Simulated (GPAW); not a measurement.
# MnPt3 (Pm-3m) in GPAW: a series of runs

Runs on MnPt3. Level: PBEsol. Tasks: relaxation of cell and atoms.

Program: GPAW 26.7.0. These are calculated values, not measurements. Logs are shortened: lines on timing, memory, paths and dates and some standing lists are left out, and cuts for length are marked. The log counts tension as positive stress, the text compression.

### Step 1. Starting point

The structure is cubic, space group Pm-3m (No. 221). The conventional cell has a = 3.900 Å, b = 3.900 Å, c = 3.900 Å, α = 90.00°, β = 90.00°, γ = 90.00°. Pt (site symmetry 4/mmm) has 8 Pt at 2.76 Å and 4 Mn at 2.76 Å as nearest neighbours. Mn (site symmetry m-3m) has 12 Pt at 2.76 Å as nearest neighbours.

### Step 2. Relaxation of cell and atoms, PBEsol, collinear spin, ferromagnetic start, target pressure 10 GPa, at which the enthalpy is minimised

Contents of run.py:

```python
from ase import Atoms
from ase.filters import FrechetCellFilter
from ase.io import write
from ase.optimize import BFGS
from ase.units import GPa
from gpaw import GPAW, PW, setup_paths

setup_paths.insert(0, '.')

atoms = Atoms(['Pt', 'Pt', 'Pt', 'Mn'],
              cell=[[3.9, 0.0, 0.0],
                    [0.0, 3.9, 0.0],
                    [0.0, 0.0, 3.9]],
              scaled_positions=[[0.5, 0.5, 0.0],
                                [0.5, 0.0, 0.5],
                                [0.0, 0.5, 0.5],
                                [0.0, 0.0, 0.0]],
              pbc=True)
atoms.set_initial_magnetic_moments([0.0, 0.0, 0.0, 4.0])

calc = GPAW(mode=PW(600),
            xc='PBEsol',
            kpts={'size': (5, 5, 5), 'gamma': True},
            occupations={'name': 'fermi-dirac', 'width': 0.05},
            nbands=54,
            convergence={'density': 1e-05, 'forces': 0.0001},
            maxiter=150,
            txt='gpaw.txt')
atoms.calc = calc
opt = BFGS(FrechetCellFilter(atoms, scalar_pressure=10 * GPa), trajectory='relax.traj', logfile='-')
done = opt.run(fmax=0.02, steps=60)
calc.write('gs.gpw')
write('result.traj', atoms)
print('Converged:', done)
print('Cell:', atoms.cell.cellpar().round(4))
print('Volume:', round(atoms.get_volume(), 4))
print(atoms.get_scaled_positions().round(5))
```

Potentials or basis: PAW data sets generated in the run's folder for this functional, pw.

Run with:

```sh
gpaw-setup -f PBEsol Mn Pt
OMP_NUM_THREADS=1 python run.py
```

gpaw.txt:

```text
__  _  _
 | _ |_)|_||  |
 |__||  | ||/\| - 26.7.0

Input parameters:
  mode=PW(ecut=600.0),
  convergence={'density': 1e-05, 'forces': 0.0001},
  kpts=MonkhorstPack(size=(5, 5, 5), gamma=True),
  maxiter=150,
  nbands=54,
  occupations=Occupations(name='fermi-dirac', width=0.05),
  xc=XC(name='PBEsol')

Diagonalizing LCAO Hamiltonian
Converting LCAO to pw mode
   .---------.
  /|         |
 * |         |
 | |         |
 |Pt         |
 | .--Pt-----.
 |/    Pt   /
 Mn--------*

Atoms  # Å, Bohr magnetons
|   | symbol |        x |        y |        z |    initial magnetic moments |
|---|--------|----------|----------|----------|-----------------------------|
| 0 |     Pt | 1.950000 | 1.950000 | 0.000000 | ( 0.0000,  0.0000,  0.0000) |
| 1 |     Pt | 1.950000 | 0.000000 | 1.950000 | ( 0.0000,  0.0000,  0.0000) |
| 2 |     Pt | 0.000000 | 1.950000 | 1.950000 | ( 0.0000,  0.0000,  0.0000) |
| 3 |     Mn | 0.000000 | 0.000000 | 0.000000 | ( 0.0000,  0.0000,  4.0000) |

Unit cell  # Å
| periodic |        x |        y |        z |  lengths |    angles |
|----------|----------|----------|----------|----------|-----------|
|      yes | 3.900000 | 0.000000 | 0.000000 | 3.900000 | 90.000000 |
|      yes | 0.000000 | 3.900000 | 0.000000 | 3.900000 | 90.000000 |
|      yes | 0.000000 | 0.000000 | 3.900000 | 3.900000 | 90.000000 |

Number of symmetries: 48
Symmetry operations  # r_c * U_cc + t_c -> r_c
|    | kind |            matrix            |
|----|------|------------------------------|
|  0 |  E   |  1, 0, 0,  0, 1, 0,  0, 0, 1 |
|  1 |  σ   |  1, 0, 0,  0, 1, 0,  0, 0,-1 |
|  2 |  σ   |  1, 0, 0,  0, 0, 1,  0, 1, 0 |
|  3 |  C4  |  1, 0, 0,  0, 0, 1,  0,-1, 0 |
|  4 |  C4  |  1, 0, 0,  0, 0,-1,  0, 1, 0 |
|  5 |  σ   |  1, 0, 0,  0, 0,-1,  0,-1, 0 |
|  6 |  σ   |  1, 0, 0,  0,-1, 0,  0, 0, 1 |
|  7 |  C2  |  1, 0, 0,  0,-1, 0,  0, 0,-1 |
|  8 |  σ   |  0, 1, 0,  1, 0, 0,  0, 0, 1 |
[... 254 lines left out ...]
Forces  # eV/Ang
|        x |        y |        z |
|----------|----------|----------|
| -0.00000 | -0.00000 |  0.00000 |  # Pt   0
|  0.00000 | -0.00000 | -0.00000 |  # Pt   1
| -0.00000 |  0.00000 |  0.00000 |  # Pt   2
| -0.00000 | -0.00000 | -0.00000 |  # Mn   3

Interpolating wave functions to new cell
   .---------.
  /|         |
 * |         |
 |Pt         |
 | |  Pt     |
 | .---------.
 |/    Pt   /
 Mn--------*

Atoms  # Å, Bohr magnetons
|   | symbol |         x |         y |         z |    initial magnetic moments |
[... 18 lines left out ...]
|  1 |  σ   |  1, 0, 0,  0, 1, 0,  0, 0,-1 |
|  2 |  σ   |  1, 0, 0,  0, 0, 1,  0, 1, 0 |
|  3 |  C4  |  1, 0, 0,  0, 0, 1,  0,-1, 0 |
|  4 |  C4  |  1, 0, 0,  0, 0,-1,  0, 1, 0 |
|  5 |  σ   |  1, 0, 0,  0, 0,-1,  0,-1, 0 |
|  6 |  σ   |  1, 0, 0,  0,-1, 0,  0, 0, 1 |
|  7 |  C2  |  1, 0, 0,  0,-1, 0,  0, 0,-1 |
|  8 |  σ   |  0, 1, 0,  1, 0, 0,  0, 0, 1 |
[... 259 lines left out ...]
         Pt
            Pt
              Pt
       Mn

Atoms  # Å, Bohr magnetons
|   | symbol |         x |        y |        z |    initial magnetic moments |
|---|--------|-----------|----------|----------|-----------------------------|
| 0 |     Pt |  1.909676 | 1.909676 | 0.000000 | ( 0.0000,  0.0000,  0.1369) |
| 1 |     Pt |  1.909676 | 0.000000 | 1.909676 | ( 0.0000,  0.0000,  0.1369) |
| 2 |     Pt | -0.000000 | 1.909676 | 1.909676 | ( 0.0000,  0.0000,  0.1369) |
| 3 |     Mn | -0.000000 | 0.000000 | 0.000000 | ( 0.0000,  0.0000,  3.5587) |

Unit cell  # Å
| periodic |         x |         y |        z |  lengths |    angles |
|----------|-----------|-----------|----------|----------|-----------|
|      yes |  3.819351 |  0.000000 | 0.000000 | 3.819351 | 90.000000 |
|      yes |  0.000000 |  3.819351 | 0.000000 | 3.819351 | 90.000000 |
|      yes | -0.000000 | -0.000000 | 3.819351 | 3.819351 | 90.000000 |

Number of symmetries: 48
Symmetry operations  # r_c * U_cc + t_c -> r_c
|    | kind |            matrix            |
|----|------|------------------------------|
|  0 |  E   |  1, 0, 0,  0, 1, 0,  0, 0, 1 |
|  1 |  σ   |  1, 0, 0,  0, 1, 0,  0, 0,-1 |
|  2 |  σ   |  1, 0, 0,  0, 0, 1,  0, 1, 0 |
|  3 |  C4  |  1, 0, 0,  0, 0, 1,  0,-1, 0 |
|  4 |  C4  |  1, 0, 0,  0, 0,-1,  0, 1, 0 |
|  5 |  σ   |  1, 0, 0,  0, 0,-1,  0,-1, 0 |
|  6 |  σ   |  1, 0, 0,  0,-1, 0,  0, 0, 1 |
|  7 |  C2  |  1, 0, 0,  0,-1, 0,  0, 0,-1 |
|  8 |  σ   |  0, 1, 0,  1, 0, 0,  0, 0, 1 |
[... 241 lines left out ...]
No gap
No difference between direct/indirect transitions

Stress tensor  # eV/Ang^3
|         x |         y |         z |
|-----------|-----------|-----------|
| -0.072229 |  0.000000 |  0.000000 |
|  0.000000 | -0.072229 |  0.000000 |
|  0.000000 |  0.000000 | -0.072229 |

Forces  # eV/Ang
|        x |        y |       z |
|----------|----------|---------|
|  0.00000 |  0.00000 | 0.00000 |  # Pt   0
|  0.00000 | -0.00000 | 0.00000 |  # Pt   1
| -0.00000 |  0.00000 | 0.00000 |  # Pt   2
|  0.00000 |  0.00000 | 0.00000 |  # Mn   3

Interpolating wave functions to new cell

         Pt
            Pt
              Pt
       Mn

Atoms  # Å, Bohr magnetons
|   | symbol |         x |         y |        z |    initial magnetic moments |
|---|--------|-----------|-----------|----------|-----------------------------|
| 0 |     Pt |  1.913261 |  1.913261 | 0.000000 | ( 0.0000,  0.0000,  0.1447) |
| 1 |     Pt |  1.913261 | -0.000000 | 1.913261 | ( 0.0000,  0.0000,  0.1447) |
| 2 |     Pt |  0.000000 |  1.913261 | 1.913261 | ( 0.0000,  0.0000,  0.1447) |
| 3 |     Mn | -0.000000 |  0.000000 | 0.000000 | ( 0.0000,  0.0000,  3.4456) |

Unit cell  # Å
| periodic |         x |         y |         z |  lengths |    angles |
|----------|-----------|-----------|-----------|----------|-----------|
|      yes |  3.826523 | -0.000000 |  0.000000 | 3.826523 | 90.000000 |
|      yes |  0.000000 |  3.826523 | -0.000000 | 3.826523 | 90.000000 |
|      yes | -0.000000 |  0.000000 |  3.826523 | 3.826523 | 90.000000 |

Number of symmetries: 48
Symmetry operations  # r_c * U_cc + t_c -> r_c
|    | kind |            matrix            |
|----|------|------------------------------|
|  0 |  E   |  1, 0, 0,  0, 1, 0,  0, 0, 1 |
|  1 |  σ   |  1, 0, 0,  0, 1, 0,  0, 0,-1 |
|  2 |  σ   |  1, 0, 0,  0, 0, 1,  0, 1, 0 |
|  3 |  C4  |  1, 0, 0,  0, 0, 1,  0,-1, 0 |
|  4 |  C4  |  1, 0, 0,  0, 0,-1,  0, 1, 0 |
|  5 |  σ   |  1, 0, 0,  0, 0,-1,  0,-1, 0 |
|  6 |  σ   |  1, 0, 0,  0,-1, 0,  0, 0, 1 |
|  7 |  C2  |  1, 0, 0,  0,-1, 0,  0, 0,-1 |
|  8 |  σ   |  0, 1, 0,  1, 0, 0,  0, 0, 1 |
[... 239 lines left out ...]
No gap
No difference between direct/indirect transitions

Stress tensor  # eV/Ang^3
|         x |         y |         z |
|-----------|-----------|-----------|
| -0.061648 |  0.000000 |  0.000000 |
|  0.000000 | -0.061648 |  0.000000 |
|  0.000000 |  0.000000 | -0.061648 |

Forces  # eV/Ang
|        x |        y |       z |
|----------|----------|---------|
|  0.00000 | -0.00000 | 0.00000 |  # Pt   0
|  0.00000 | -0.00000 | 0.00000 |  # Pt   1
| -0.00000 | -0.00000 | 0.00000 |  # Pt   2
| -0.00000 |  0.00000 | 0.00000 |  # Mn   3

# Writing to gs.gpw (mode='')
```

stdout:

```text
Step          Energy          fmax
BFGS:    0      -29.693434        1.345108
BFGS:    1      -29.761983        1.035870
BFGS:    2      -29.851580        0.136692
BFGS:    3      -29.853056        0.010752
Converged: True
Cell: [ 3.8265  3.8265  3.8265 90.     90.     90.    ]
Volume: 56.029
[[0.5 0.5 0. ]
 [0.5 0.  0.5]
 [0.  0.5 0.5]
 [0.  0.  0. ]]
```

Wall time 4.1 min (1 thread of Arm Neoverse V1, shared host); peak memory 0.25 GiB.

Results:

- Free energy: -33.3501 eV
- Relaxed volume: 14.01 Å³/atom
- Relaxed cell: a = 3.827 Å, b = 3.827 Å, c = 3.827 Å, α = 90.00°, β = 90.00°, γ = 90.00°
- Space group after relaxing (to 0.05 Å): Pm-3m (No. 221)
- Energy change on relaxing (the enthalpy is what falls): +11.0 meV/atom
- Ionic steps: 4
- Pressure after relaxing: 9.9 GPa
- Band gap on the k mesh: none (metal or under the smearing width)
- Net moment: 4.00 μB per cell
- Site moments: Pt +0.14; Mn +3.46 μB

The path:
| step | energy change (eV) | largest force (eV/Å) | pressure (GPa) | volume (Å³) |
| --- | --- | --- | --- | --- |
| 1 | 0.0000 | 0.0000 | -4.53 | 59.32 |
| 2 | -0.0160 | 0.0000 | -1.35 | 58.47 |
| 3 | 0.0647 | 0.0000 | 11.57 | 55.71 |
| 4 | 0.0438 | 0.0000 | 9.88 | 56.03 |

Final structure:
```
Pt Mn
1.0
     3.82652    0.00000    0.00000
     0.00000    3.82652    0.00000
     0.00000    0.00000    3.82652
Pt Mn
3 1
Direct
  0.50000 0.50000 0.00000
  0.50000 0.00000 0.50000
  0.00000 0.50000 0.50000
  0.00000 0.00000 0.00000
```

Caveat: each step starts from the last one's moments, so a moment once lost doesn't come back; the real-space grid changes only in steps as the cell moves. The run has no spin-orbit coupling, so splittings on Pt are missing.

### Step 3. Relaxation of cell and atoms, PBEsol, collinear spin, ferromagnetic start, target pressure 20 GPa, at which the enthalpy is minimised

Changes to run.py since step 2:

```diff
@@ -29,3 +29,3 @@
 atoms.calc = calc
-opt = BFGS(FrechetCellFilter(atoms, scalar_pressure=10 * GPa), trajectory='relax.traj', logfile='-')
+opt = BFGS(FrechetCellFilter(atoms, scalar_pressure=20 * GPa), trajectory='relax.traj', logfile='-')
 done = opt.run(fmax=0.02, steps=60)
```

Potentials or basis: PAW data sets generated in the run's folder for this functional, pw.

Run with:

```sh
gpaw-setup -f PBEsol Mn Pt
OMP_NUM_THREADS=1 python run.py
```

gpaw.txt:

```text
__  _  _
 | _ |_)|_||  |
 |__||  | ||/\| - 26.7.0

Input parameters:
  mode=PW(ecut=600.0),
  convergence={'density': 1e-05, 'forces': 0.0001},
  kpts=MonkhorstPack(size=(5, 5, 5), gamma=True),
  maxiter=150,
  nbands=54,
  occupations=Occupations(name='fermi-dirac', width=0.05),
  xc=XC(name='PBEsol')

Diagonalizing LCAO Hamiltonian
Converting LCAO to pw mode
   .---------.
  /|         |
 * |         |
 | |         |
 |Pt         |
 | .--Pt-----.
 |/    Pt   /
 Mn--------*

Atoms  # Å, Bohr magnetons
|   | symbol |        x |        y |        z |    initial magnetic moments |
[... 1179 lines left out ...]
Atoms  # Å, Bohr magnetons
|   | symbol |         x |         y |         z |    initial magnetic moments |
|---|--------|-----------|-----------|-----------|-----------------------------|
| 0 |     Pt |  1.893345 |  1.893345 | -0.000000 | ( 0.0000,  0.0000,  0.1547) |
| 1 |     Pt |  1.893345 | -0.000000 |  1.893345 | ( 0.0000,  0.0000,  0.1547) |
| 2 |     Pt | -0.000000 |  1.893345 |  1.893345 | ( 0.0000,  0.0000,  0.1547) |
| 3 |     Mn |  0.000000 |  0.000000 |  0.000000 | ( 0.0000,  0.0000,  3.3930) |

Unit cell  # Å
| periodic |         x |         y |         z |  lengths |    angles |
|----------|-----------|-----------|-----------|----------|-----------|
|      yes |  3.786690 | -0.000000 | -0.000000 | 3.786690 | 90.000000 |
|      yes | -0.000000 |  3.786690 | -0.000000 | 3.786690 | 90.000000 |
|      yes | -0.000000 |  0.000000 |  3.786690 | 3.786690 | 90.000000 |

Number of symmetries: 48
Symmetry operations  # r_c * U_cc + t_c -> r_c
|    | kind |            matrix            |
|----|------|------------------------------|
|  0 |  E   |  1, 0, 0,  0, 1, 0,  0, 0, 1 |
|  1 |  σ   |  1, 0, 0,  0, 1, 0,  0, 0,-1 |
|  2 |  σ   |  1, 0, 0,  0, 0, 1,  0, 1, 0 |
|  3 |  C4  |  1, 0, 0,  0, 0, 1,  0,-1, 0 |
|  4 |  C4  |  1, 0, 0,  0, 0,-1,  0, 1, 0 |
|  5 |  σ   |  1, 0, 0,  0, 0,-1,  0,-1, 0 |
|  6 |  σ   |  1, 0, 0,  0,-1, 0,  0, 0, 1 |
|  7 |  C2  |  1, 0, 0,  0,-1, 0,  0, 0,-1 |
|  8 |  σ   |  0, 1, 0,  1, 0, 0,  0, 0, 1 |
[... 241 lines left out ...]
Stress tensor  # eV/Ang^3
|         x |         y |         z |
|-----------|-----------|-----------|
| -0.124794 | -0.000000 |  0.000000 |
| -0.000000 | -0.124794 |  0.000000 |
|  0.000000 |  0.000000 | -0.124794 |

Forces  # eV/Ang
|        x |        y |       z |
|----------|----------|---------|
| -0.00000 | -0.00000 | 0.00000 |  # Pt   0
| -0.00000 | -0.00000 | 0.00000 |  # Pt   1
| -0.00000 | -0.00000 | 0.00000 |  # Pt   2
| -0.00000 |  0.00000 | 0.00000 |  # Mn   3

# Writing to gs.gpw (mode='')
```

stdout:

```text
Step          Energy          fmax
BFGS:    0      -25.991033        2.270708
BFGS:    1      -26.185124        1.715770
BFGS:    2      -26.404595        0.332200
BFGS:    3      -26.412021        0.033055
BFGS:    4      -26.412072        0.000496
Converged: True
Cell: [ 3.7867  3.7867  3.7867 90.     90.     90.    ]
Volume: 54.2974
[[0.5 0.5 0. ]
 [0.5 0.  0.5]
 [0.  0.5 0.5]
 [0.  0.  0. ]]
```

It took 4.9 min on 1 thread of Arm Neoverse V1, shared host; peak memory 0.29 GiB.

What came out:

- Free energy: -33.1900 eV
- Relaxed volume: 13.57 Å³/atom
- Relaxed cell: a = 3.787 Å, b = 3.787 Å, c = 3.787 Å, α = 90.00°, β = 90.00°, γ = 90.00°
- Space group after relaxing (to 0.05 Å): Pm-3m (No. 221)
- Energy change on relaxing (the enthalpy is what falls): +50.8 meV/atom
- Ionic steps: 5
- Pressure after relaxing: 20.0 GPa
- Band gap on the k mesh: none (metal or under the smearing width)
- Net moment: 3.97 μB per cell
- Site moments: Pt +0.16; Mn +3.39 μB

Step by step:
| step | energy change (eV) | largest force (eV/Å) | pressure (GPa) | volume (Å³) |
| --- | --- | --- | --- | --- |
| 1 | 0.0000 | 0.0000 | -4.53 | 59.32 |
| 2 | -0.0169 | 0.0000 | 1.01 | 57.89 |
| 3 | 0.2851 | 0.0000 | 23.96 | 53.70 |
| 4 | 0.1956 | 0.0000 | 19.61 | 54.36 |
| 5 | 0.2031 | 0.0000 | 19.99 | 54.30 |

Final structure:
```yaml
crystal:
  lattice:
    - [3.78669, 0.00000, 0.00000]
    - [0.00000, 3.78669, 0.00000]
    - [0.00000, 0.00000, 3.78669]
  atoms:
    - { symbol: Pt, position: [0.50000, 0.50000, 0.00000] }
    - { symbol: Pt, position: [0.50000, 0.00000, 0.50000] }
    - { symbol: Pt, position: [0.00000, 0.50000, 0.50000] }
    - { symbol: Mn, position: [0.00000, 0.00000, 0.00000] }
```

Caveat: each step starts from the last one's moments, so a moment once lost doesn't come back; the real-space grid changes only in steps as the cell moves.

### Step 4. Relaxation of cell and atoms, PBEsol, collinear spin, ferromagnetic start, target pressure 30 GPa, at which the enthalpy is minimised

Changes to run.py since step 3:

```diff
@@ -29,3 +29,3 @@
 atoms.calc = calc
-opt = BFGS(FrechetCellFilter(atoms, scalar_pressure=20 * GPa), trajectory='relax.traj', logfile='-')
+opt = BFGS(FrechetCellFilter(atoms, scalar_pressure=30 * GPa), trajectory='relax.traj', logfile='-')
 done = opt.run(fmax=0.02, steps=60)
```

Run with:

```sh
gpaw-setup -f PBEsol Mn Pt
OMP_NUM_THREADS=1 python run.py
```

Wall time 5 min (1 thread of Arm Neoverse V1, shared host); peak memory 0.29 GiB.

It converged, with:

```
Free energy                                            : -32.9664 eV
Relaxed volume                                         : 13.21 Å³/atom
Relaxed cell                                           : a = 3.753 Å, b = 3.753 Å, c = 3.753 Å, α = 90.00°, β = 90.00°, γ = 90.00°
Space group after relaxing (to 0.05 Å)                 : Pm-3m (No. 221)
Energy change on relaxing (the enthalpy is what falls) : +106.5 meV/atom
Ionic steps                                            : 5
Pressure after relaxing                                : 30.0 GPa
Band gap on the k mesh                                 : none (metal or under the smearing width)
Net moment                                             : 3.95 μB per cell
Site moments                                           : Pt +0.17; Mn +3.33 μB
```

Step by step:
```tsv
step	energy change (eV)	largest force (eV/Å)	pressure (GPa)	volume (Å³)
1	0.0000	0.0000	-4.53	59.32
2	-0.0091	0.0000	3.52	57.32
3	0.6113	0.0000	36.97	51.97
4	0.4073	0.0000	29.22	52.96
5	0.4261	0.0000	29.98	52.86
```

Final structure:
```yaml
crystal:
  lattice:
    - [3.75293, 0.00000, 0.00000]
    - [0.00000, 3.75293, 0.00000]
    - [0.00000, 0.00000, 3.75293]
  atoms:
    - { symbol: Pt, position: [0.50000, 0.50000, 0.00000] }
    - { symbol: Pt, position: [0.50000, 0.00000, 0.50000] }
    - { symbol: Pt, position: [0.00000, 0.50000, 0.50000] }
    - { symbol: Mn, position: [0.00000, 0.00000, 0.00000] }
```

Levels at points of the mesh, in eV from the Fermi level:
Spin up:
```
           k point  band 31  band 32  band 33  band 34  band 35  band 36
(0.00, 0.00, 0.00)     0.13     0.70     0.70     0.70     1.65     1.65
```
Spin down:
```
           k point  band 27  band 28  band 29  band 30  band 31  band 32
(0.00, 0.00, 0.00)     0.87     0.87     0.87     1.88     1.88     1.88
```

Caveat: each step starts from the last one's moments, so a moment once lost doesn't come back; the real-space grid changes only in steps as the cell moves.

### Step 5. The runs side by side

```csv
cell,target pressure,gap on the mesh (eV),pressure (GPa),moment (μB)
relaxed to 10 GPa,10 GPa,none,9.9,4.00
relaxed to 20 GPa,20 GPa,none,20.0,3.97
relaxed to 30 GPa,30 GPa,none,30.0,3.95
```

Alike in all rows: task relaxation of cell and atoms; level PBEsol; potentials or basis PAW data sets generated in the run's folder for this functional, pw; spin collinear, ferromagnetic start; k mesh 5 × 5 × 5; cutoff (eV) 600; smearing fermi-dirac 0.05 eV.

Caveats: each step starts from the last one's moments, so a moment once lost doesn't come back; the real-space grid changes only in steps as the cell moves.

Absolute energies hang on the potentials; compare differences alone.
